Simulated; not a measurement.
## MnS: convergence with smearing width

Crystal: MnS.

```
Mn S
1.0
     0.00000    2.47346    2.47346
     2.47346    0.00000    2.47346
     2.47346    2.47346    0.00000
Mn S
1 1
Direct
  0.00000 0.00000 0.00000
  0.75000 0.75000 0.75000
```

The cell is a database's computed one.

```yaml
Program: an electronic-structure code
Task: convergence study
Functional: r2SCAN
Potentials_or_basis: JTH PAW
Cutoff: "1290 eV (not typed: the program's choice for these potentials)"
k_mesh: 8 × 8 × 8
Occupations: cold, width 0.3 eV
Spin: collinear spin, ferromagnetic start
Starting_moments: "[4.0, 0.0] μB"
Hubbard_terms: Mn d U = 3 eV
```

These are the settings of the first run; the series varies smearing width, with any setting tied to it.

Hardware: 2 threads of Intel(R) Xeon(R) Processor @ 2.50GHz (Skylake/Cascade Lake) (shared host).

Problem. The values tried are 0.3 eV, 0.2 eV, 0.15 eV, 0.1 eV, 0.05 eV, 0.025 eV, 0.01 eV, 0.005 eV, loosest first. From which on does the absolute moment stay within 0.02 μB of the tightest run that finished?

Solution. From 0.05 eV on.

```csv
smearing width,"energy less the tightest run, at zero smearing (meV/atom)",pressure (GPa),absolute moment (μB),SCF cycles,CPU time (s),peak memory (GiB)
0.3 eV,-1.86,58.80,4.67,18,87,0.9
0.2 eV,-0.78,58.29,4.65,17,85,0.9
0.15 eV,-0.18,58.14,4.64,17,84,0.9
0.1 eV,0.18,57.75,4.62,20,100,0.9
0.05 eV,0.07,56.37,4.57,19,100,0.89
0.025 eV,-0.04,56.32,4.56,16,86,0.89
0.01 eV,-0.01,56.37,4.57,16,85,0.89
0.005 eV,0.00,56.37,4.57,16,89,0.89
```

Against the tightest run, the energy stays within 1 meV/atom from 0.2 eV on; the pressure stays within 0.1 GPa from 0.05 eV on. Narrower smearing needs a denser k mesh, so at a fixed mesh the narrowest width isn't the most accurate. The tightest run that finished is the yardstick and may itself not be fully converged.

Caveat, for the tightest run too: the magnetic or orbital state may not be the lowest; the pressure on the cell as given is tens of GPa; a cell with one magnetic atom can't hold antiferromagnetic order, which such compounds often take. The state reached can hang on the start; a lower one may exist.
